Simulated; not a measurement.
FeSe2 (Pnnm) from a database of computed structures, relaxed with r2SCAN, was run under altered settings. All numbers are computed, without spin polarisation but where a row says otherwise.

```
Fe Se
1.0
     4.78256    0.00000    0.00000
     0.00000    5.75935    0.00000
     0.00000    0.00000    3.58294
Fe Se
2 4
Cartesian
  0.0000 0.0000 0.0000
  2.3913 2.8797 1.7915
  1.0206 2.1294 0.0000
  3.7620 3.6299 0.0000
  3.4119 0.7502 1.7915
  1.3707 5.0091 1.7915
```

The base run's other keys:
```yaml
kpoints:
  mp_grid: { grid: [2, 2, 4] }
hamiltonian:
  xc: hse06
scf:
  occupations: { method: fixed }
  n_extra_bands: 5
```

It takes 26 iterations with 1907 plane waves at 420 eV and 12 k points, and leaves a mean stress of -0.23 GPa. The gap over this mesh is 1.981 eV. It ran on 4 threads of Intel(R) Xeon(R) Processor @ 2.50GHz (Skylake/Cascade Lake), on a shared host.

Outcomes, with energy and stress as changes against the base:
```
                                 setting    outcome  ΔF (meV/atom)  Δ mean stress (GPa)  gap on the mesh (eV)  iterations  wall time
  PBE hybrid, exx coeff 0.35, unscreened  converged              –                 +1.2                 3.473          31       63 s
PBE hybrid, exx coeff 1.5, omega 0.1 1/Å    refused              –                    –                     –           –     0.09 s
                      scf.mixing.ndim: 2  converged            0.0                  0.0                 1.981          44       62 s
```
A dash marks a value that wasn't obtained or can't be compared. Stress is positive in compression. The base took 60 s. The base's mesh is coarse for a hybrid, so its own values aren't converged.

- PBE hybrid, exx coeff 0.35, unscreened. That is 35 % exact exchange, at all ranges, against HSE06's 25 % screened at 0.208 1/Å. The mean stress moves by +1.2 GPa and the gap on the mesh by +1.492 eV (to 3.473). Totals of different functionals aren't comparable.
- PBE hybrid, exx coeff 1.5, omega 0.1 1/Å. The input is refused before any iteration. Error: invalid value for `hamiltonian.xc.exx.coeff`: must be finite and in (0, 1]; got 1.5

Within 1 meV an atom, 0.1 GPa and 0.005 eV of the base stay: scf.mixing.ndim: 2.

The runs are scalar-relativistic, without spin-orbit coupling.

The program warns that its thresholds are loose for a hybrid's stress.

The meshes of the hybrids are coarse, so their gaps aren't converged to the digits shown.
